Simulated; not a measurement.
# LuHg (Pm-3m): further runs

Runs on LuHg. Level: PBE. Tasks: single point.

All numbers are computed with an electronic-structure code; they aren't measurements. Logs are shortened: lines on timing, memory, paths and dates and some standing lists are left out, and cuts for length are marked.

## (1) The crystal as given

Symmetry: Pm-3m, No. 221, cubic system. The conventional cell has a = 3.607 Å, b = 3.607 Å, c = 3.607 Å, α = 90.00°, β = 90.00°, γ = 90.00°. Hg (site symmetry m-3m) is surrounded by 8 Lu at 3.12 Å. Lu (site symmetry m-3m) has 8 Hg at 3.12 Å as nearest neighbours.

## (2) Single point, PBE, 22.06 Å³/atom (volume scaled by 0.94)

The input, input.yaml:

```yaml
crystal:
  lattice:
    - [3.5333670941, 0.0, 0.0]
    - [0.0, 3.5333670941, 0.0]
    - [0.0, 0.0, 3.5333670941]
  atoms:
    - { symbol: Hg, position: [0.0, 0.0, 0.0] }
    - { symbol: Lu, position: [0.5, 0.5, 0.5] }
kpoints:
  mp_grid: { grid: [7, 7, 7] }
scf:
  occupations: { method: fermi_dirac, width: 0.05 }
hamiltonian:
  xc: pbe
  pseudopotentials: { kind: all_electron, lapw: { basis_error: 0.0005 } }
output:
  forces: true
  stress: true
  eigenvalues: true
```

Potentials or basis: all-electron LAPW, scalar-relativistic.

Launch:

```
$ dft run input.yaml --threads 1 --pin off --max-ram 3072MiB --backend cpu --events-out ev --progress --plain --runs-dir out
```

The log of the run:

```text
Warning: RAYON_NUM_THREADS=1 ignored (pool sized by the plan → 1); use --threads N
LAPW: plane waves up to 7.965 Å⁻¹, error target 5.0e-4 eV per atom; small_component_spin mean_spin; Lu in spheres of 1.554 Å, 35 of its electrons in bands, Dirac shells []; Hg in spheres of 1.506 Å, 34 of its electrons in bands, Dirac shells [] (how accurate: hamiltonian.pseudopotentials.lapw.basis_error, Limitations)
Engine: dft, aarch64-unknown-linux-gnu
Pseudopotentials: kind: all_electron
Pseudopotential: Hg, LAPW, valence charge 34, lapw/all_electron/scalar/gaussian/Hg, Koelling and Harmon's equation, gaussian nucleus
Pseudopotential: Lu, LAPW, valence charge 35, lapw/all_electron/scalar/gaussian/Lu, Koelling and Harmon's equation, gaussian nucleus
Functional definition: PBE
  parameter kappa = 0.804
  parameter beta = 0.06672455060314922
  exchange = pbe_x(kappa = kappa, mu = beta*pi^2/3)
  correlation = pbe_c(beta = beta)
Crystal: 2 atoms, lattice volume = 44.113 Å³
Basis set: ecut = 241.68945006634905 eV, 389 PW (Γ), exchange–correlation at level 2
Bands: 42, of which v1, the nominal top of the filled ones, is band 35 counted from 1 (34 counted from 0)
Symmetry: 48 space group operations
Space group: Pm-3m (ITA 221), of the structure as read, at distance tolerance 3.5e-5 Å
k-points: 20 of 343
Non-local potential: Hg, projectors of the file, none
Non-local potential: Lu, projectors of the file, none
Initial density: superposition of atomic densities (chi_scale 0.1, normalization cell, long waves kept (reshape's long-wave potential 0.00 eV rms))
Initial wavefunctions: plane waves of lowest kinetic energy (no species holds an atomic orbital)
Functional: x = pbe(κ = 0.804, μ = 0.2195149727645171), c = pbe(β = 0.06672455060314922)
iter 1 solved again at ethr=1.72e-4 eV; its pass at ethr=1.00e-1 eV (dr2=1.18e-1 eV) is discarded
SCF iter   1: F=—  HF=-930074.064403 eV  |F-HF|=—  |Δ(HF+E_count)|=         —  Δρ=1.86e-2  dr2=1.19e-1  ethr=1.72e-4  ⟨swp⟩=2.9  Hψ=5257  notcnv=0
preconditioner: auto → Resta (q_TF=auto, 2.939 Å⁻¹)  ε∞=6.5  [insulator: Δε(μ)=0.129 eV  Ē_g=14.149 eV  σ=0.050 eV  W_gap=0.52  n_scr=18 (ndim 8)  ℏωp=33.1 eV  f_vac=0.000  D(μ)=1.08/eV (n_scr^D=6)  ε∞_Penn≈6.5]
SCF iter   2: F=—  HF=-930073.762305 eV  |F-HF|=—  |Δ(HF+E_count)|=   3.02e-1  Δρ=9.57e-3  dr2=7.08e-2  ethr=1.72e-4  ⟨swp⟩=3.0  Hψ=2716  notcnv=0
preconditioner: auto → Kerker (q_TF=auto, 2.939 Å⁻¹)  [metal: Δε(μ)=0.027 eV  Ē_g=14.741 eV  σ=0.050 eV  W_gap=0.14  n_scr=18 (ndim 8)  ℏωp=33.1 eV  f_vac=0.000  D(μ)=1.09/eV (n_scr^D=6)]
SCF iter   3: F=—  HF=-930073.697531 eV  |F-HF|=—  |Δ(HF+E_count)|=   6.48e-2  Δρ=7.73e-3  dr2=3.48e-2  ethr=1.03e-4  ⟨swp⟩=2.0  Hψ=2490  notcnv=0
SCF iter   4: F=—  HF=-930073.699319 eV  |F-HF|=—  |Δ(HF+E_count)|=         —  Δρ=3.92e-3  dr2=1.03e-2  ethr=5.04e-5  ⟨swp⟩=2.0  Hψ=2474  notcnv=0
the basis was enlarged: its passes take 159.6 KiB over the memory plan, 1 of 1 planned eigensolver slots
SCF iter   5: F=—  HF=-930073.694252 eV  |F-HF|=—  |Δ(HF+E_count)|=   5.07e-3  Δρ=3.10e-3  dr2=8.02e-3  ethr=1.50e-5  ⟨swp⟩=2.0  Hψ=2481  notcnv=0
SCF iter   6: F=—  HF=-930073.693668 eV  |F-HF|=—  |Δ(HF+E_count)|=   5.83e-4  Δρ=1.43e-3  dr2=1.81e-3  ethr=1.16e-5  ⟨swp⟩=2.0  Hψ=2406  notcnv=0
iter 7 solved again at ethr=1.26e-7 eV; its pass at ethr=2.62e-6 eV (dr2=8.73e-5 eV) is discarded
SCF iter   7: F=—  HF=-930073.693519 eV  |F-HF|=—  |Δ(HF+E_count)|=   1.50e-4  Δρ=3.92e-4  dr2=8.72e-5  ethr=1.26e-7  ⟨swp⟩=2.0  Hψ=4202  notcnv=0
SCF iter   8: F=—  HF=-930073.693529 eV  |F-HF|=—  |Δ(HF+E_count)|=   1.07e-5  Δρ=1.72e-4  dr2=1.83e-5  ethr=1.26e-7  ⟨swp⟩=2.0  Hψ=2481  notcnv=0
SCF iter   9: F=—  HF=-930073.693532 eV  |F-HF|=—  |Δ(HF+E_count)|=   2.89e-6  Δρ=5.45e-5  dr2=2.30e-6  ethr=2.65e-8  ⟨swp⟩=2.5  Hψ=2494  notcnv=0
SCF iter  10: F=—  HF=-930073.693531 eV  |F-HF|=—  |Δ(HF+E_count)|=   9.14e-7  Δρ=2.25e-5  dr2=2.78e-7  ethr=3.34e-9  ⟨swp⟩=2.0  Hψ=2481  notcnv=0
SCF iter  11: F=-930073.693531 eV  HF=-930073.693531 eV  |F-HF|=2.22e-8  |Δ(HF+E_count)|=   5.94e-9  Δρ=9.32e-6  dr2=4.94e-8  ethr=4.03e-10  ⟨swp⟩=2.0  Hψ=2481  notcnv=0
SCF 1 converged in 11 iterations: F = -930073.693531 eV  dr2 = 4.94e-8
SCF converged after 11 iterations
Free energy (F): -930073.693531 eV
Harris-Foulkes:  -930073.693531 eV  (|F-HF|=2.22e-8)
Internal energy: -930073.683856 eV  (E = F + TS)
E sigma→0 (E₀):  -930073.688694 eV
Entropy (-TS):   -0.009675 eV (-4.838 meV/atom)
Fermi energy:    20.628765 eV
--- Per-component energies (eV) ---
  E_band       = -2829.227984
  E_kinetic    = 1050248.415871
  E_xc         = -18346.562222
  E_electrostatic = -1961975.537505  (all electrons and nuclei)
  E_smearing   = -0.009675  (= −TS)
  E_closure    = 0.000000  (closes the sum)
  E_atoms      = -930068.228053  (free atoms, spherical and without spin; not in F)
  Σ components = -930073.693531   (vs F -930073.693531, Δ=0.00e0)
  Basis errors (estimates in eV, not in F): energy 1.3e-4 per atom: plane waves 1.1e-4 (5.6e-5 summed), levels above the bands 5.1e-91, relativity 2.7e-8, radial functions 2.1e-5, core shells 7.3e-7; eigenvalues (radial functions only) 1.2e-6; not estimated: angular momenta, meshes, grids; target (lapw.basis_error) 5.0e-4; muffin-tin radii Lu 1.554 Å, Hg 1.506 Å
--- Forces (eV/Å), atoms counted from 1 ---
  atom   1  Hg    -0.00000000     0.00000000     0.00000000
  atom   2  Lu    -0.00000000     0.00000000     0.00000000
  max |Σ_I F_I| component: 4.08e-30 eV/Å
--- Stress (GPa, compression-positive) ---
        8.844097       0.000000       0.000000
        0.000000       8.844097       0.000000
        0.000000       0.000000       8.844097
  P = ⅓ Tr σ = 8.8441 GPa (88.441 kbar)
--- Band table (eV; the first three rows and the last of 20) ---
  k-point 0: bands = ["-166.8197", "-166.8197", "-166.8112", "-166.8112", "-166.8112", "-95.1638", "-73.1709", "-73.1577", "-73.1577", "-73.1577", "-73.1473", "-73.1473", "-73.1473", "-43.5654", "-43.5654", "-43.5654", "-36.0894", "-6.6996", "-6.6996", "-6.6996", "11.4563", "12.3289", "12.3289", "13.1190", "13.1190", "13.1190", "15.1556", "15.1556", "15.1556", "15.1616", "15.1616", "15.1616", "15.1847", "21.0961", "21.0961", "25.3413", "25.3413", "25.3413", "25.3854", "25.3854", "25.3854", "28.6659"]
  k-point 1: bands = ["-166.8197", "-166.8197", "-166.8112", "-166.8112", "-166.8112", "-95.1638", "-73.1709", "-73.1577", "-73.1577", "-73.1577", "-73.1473", "-73.1473", "-73.1473", "-43.5664", "-43.5654", "-43.5654", "-36.0879", "-6.7450", "-6.6967", "-6.6967", "11.7834", "12.3627", "12.4625", "13.0828", "13.0828", "13.1265", "15.1525", "15.1615", "15.1615", "15.1619", "15.1716", "15.1716", "15.1952", "20.8059", "21.0153", "23.7525", "23.7525", "24.2961", "25.2645", "27.2684", "27.2684", "30.1685"]
  k-point 2: bands = ["-166.8197", "-166.8197", "-166.8112", "-166.8112", "-166.8112", "-95.1638", "-73.1709", "-73.1577", "-73.1577", "-73.1577", "-73.1473", "-73.1473", "-73.1473", "-43.5686", "-43.5652", "-43.5652", "-36.0846", "-6.8451", "-6.6902", "-6.6902", "12.4401", "12.4453", "13.0043", "13.0043", "13.0670", "13.1433", "15.1360", "15.1743", "15.1743", "15.1774", "15.1941", "15.1941", "15.2193", "19.1088", "20.8280", "22.5715", "22.5715", "24.4597", "25.0941", "29.3881", "29.3881", "31.2810"]
  k-point 19: bands = ["-166.8197", "-166.8197", "-166.8112", "-166.8112", "-166.8112", "-95.1637", "-73.1709", "-73.1577", "-73.1577", "-73.1577", "-73.1473", "-73.1473", "-73.1473", "-43.5695", "-43.5695", "-43.5695", "-36.0686", "-6.8687", "-6.8687", "-6.8684", "12.6100", "12.6743", "12.6743", "13.5569", "13.5569", "15.0717", "15.1527", "15.1535", "15.1535", "15.1853", "15.1853", "15.1878", "17.1938", "18.6001", "18.6001", "20.7052", "24.9772", "25.1397", "25.1397", "27.7810", "27.7810", "28.2751"]
```

It took 12 s on 1 thread of Arm Neoverse V2, shared host; peak memory 0.33 GiB.

What came out:

| Quantity | Value |
| --- | --- |
| Free energy | -930073.6935 eV |
| Pressure | 8.8 GPa |
| Band gap on the k mesh | none (metal or under the smearing width) |

## (3) Single point, PBE, 22.53 Å³/atom (volume scaled by 0.96)

Edit input.yaml of step 2 so:

```diff
@@ -2,5 +2,5 @@
   lattice:
-    - [3.5333670941, 0.0, 0.0]
-    - [0.0, 3.5333670941, 0.0]
-    - [0.0, 0.0, 3.5333670941]
+    - [3.5582507808, 0.0, 0.0]
+    - [0.0, 3.5582507808, 0.0]
+    - [0.0, 0.0, 3.5582507808]
   atoms:
```

Potentials or basis: all-electron LAPW, scalar-relativistic.

Launch:

```
$ dft run input.yaml --threads 1 --pin off --max-ram 3072MiB --backend cpu --events-out ev --progress --plain --runs-dir out
```

Wall time 12 s (1 thread of Arm Neoverse V2, shared host); peak memory 0.33 GiB.

Results (log left out):

```
Free energy            : -930073.7388 eV
Pressure               : 6.7 GPa
Band gap on the k mesh : none (metal or under the smearing width)
```

## (4) Single point, PBE, 23.00 Å³/atom (volume scaled by 0.98)

Edit input.yaml of step 3 so:

```diff
@@ -2,5 +2,5 @@
   lattice:
-    - [3.5582507808, 0.0, 0.0]
-    - [0.0, 3.5582507808, 0.0]
-    - [0.0, 0.0, 3.5582507808]
+    - [3.5827912169, 0.0, 0.0]
+    - [0.0, 3.5827912169, 0.0]
+    - [0.0, 0.0, 3.5827912169]
   atoms:
```

Launch:

```
$ dft run input.yaml --threads 1 --pin off --max-ram 3072MiB --backend cpu --events-out ev --progress --plain --runs-dir out
```

It took 11 s on 1 thread of Arm Neoverse V2, shared host; peak memory 0.31 GiB.

Results (log left out):

```
Free energy            : -930073.7719 eV
Pressure               : 4.7 GPa
Band gap on the k mesh : none (metal or under the smearing width)
```

## (5) Single point, PBE, 23.46 Å³/atom

Edit input.yaml of step 4 so:

```diff
@@ -2,5 +2,5 @@
   lattice:
-    - [3.5827912169, 0.0, 0.0]
-    - [0.0, 3.5827912169, 0.0]
-    - [0.0, 0.0, 3.5827912169]
+    - [3.607, 0.0, 0.0]
+    - [0.0, 3.607, 0.0]
+    - [0.0, 0.0, 3.607]
   atoms:
```

Launch:

```
$ dft run input.yaml --threads 1 --pin off --max-ram 3072MiB --backend cpu --events-out ev --progress --plain --runs-dir out
```

It took 11 s on 1 thread of Arm Neoverse V2, shared host; peak memory 0.31 GiB.

The run converged. Its results:

```
Free energy            : -930073.7940 eV
Pressure               : 2.9 GPa
Band gap on the k mesh : none (metal or under the smearing width)
```

## (6) Single point, PBE, 23.93 Å³/atom (volume scaled by 1.02)

Edit input.yaml of step 5 so:

```diff
@@ -2,5 +2,5 @@
   lattice:
-    - [3.607, 0.0, 0.0]
-    - [0.0, 3.607, 0.0]
-    - [0.0, 0.0, 3.607]
+    - [3.6308881134, 0.0, 0.0]
+    - [0.0, 3.6308881134, 0.0]
+    - [0.0, 0.0, 3.6308881134]
   atoms:
```

Potentials or basis: all-electron LAPW, scalar-relativistic.

Launch:

```
$ dft run input.yaml --threads 1 --pin off --max-ram 3072MiB --backend cpu --events-out ev --progress --plain --runs-dir out
```

Run time: 10 s. Hardware: 1 thread of Arm Neoverse V2, shared host; peak memory 0.31 GiB.

Results (log left out):

| Item | Value |
| --- | --- |
| Free energy | -930073.8062 eV |
| Pressure | 1.3 GPa |
| Band gap on the k mesh | none (metal or under the smearing width) |

## (7) Single point, PBE, 24.40 Å³/atom (volume scaled by 1.04)

Edit input.yaml of step 6 so:

```diff
@@ -2,5 +2,5 @@
   lattice:
-    - [3.6308881134, 0.0, 0.0]
-    - [0.0, 3.6308881134, 0.0]
-    - [0.0, 0.0, 3.6308881134]
+    - [3.6544659696, 0.0, 0.0]
+    - [0.0, 3.6544659696, 0.0]
+    - [0.0, 0.0, 3.6544659696]
   atoms:
```

Launch:

```
$ dft run input.yaml --threads 1 --pin off --max-ram 3072MiB --backend cpu --events-out ev --progress --plain --runs-dir out
```

It took 10 s on 1 thread of Arm Neoverse V2, shared host; peak memory 0.31 GiB.

The run converged. Its results:

| Quantity | Value |
| --- | --- |
| Free energy | -930073.8095 eV |
| Pressure | -0.1 GPa |
| Band gap on the k mesh | none (metal or under the smearing width) |

## (8) Single point, PBE, 24.87 Å³/atom (volume scaled by 1.06)

Edit input.yaml of step 7 so:

```diff
@@ -2,5 +2,5 @@
   lattice:
-    - [3.6544659696, 0.0, 0.0]
-    - [0.0, 3.6544659696, 0.0]
-    - [0.0, 0.0, 3.6544659696]
+    - [3.6777434505, 0.0, 0.0]
+    - [0.0, 3.6777434505, 0.0]
+    - [0.0, 0.0, 3.6777434505]
   atoms:
```

Launch:

```
$ dft run input.yaml --threads 1 --pin off --max-ram 3072MiB --backend cpu --events-out ev --progress --plain --runs-dir out
```

Wall time 11 s (1 thread of Arm Neoverse V2, shared host); peak memory 0.32 GiB.

The run converged. Its results:

| Quantity | Value |
| --- | --- |
| Free energy | -930073.8049 eV |
| Pressure | -1.4 GPa |
| Band gap on the k mesh | none (metal or under the smearing width) |

## (9) The reference run

An earlier run on the cell as given: functional PBE; potentials or basis all-electron LAPW, scalar-relativistic; cutoff 213 eV (chosen from the basis error); basis error allowed 0.001 eV/atom; k mesh 7 × 7 × 7; occupations fermi-dirac, width 0.05 eV; no spin polarisation.

* Pressure: 2.9 GPa
* Band gap on the k mesh: none (metal or under the smearing width)
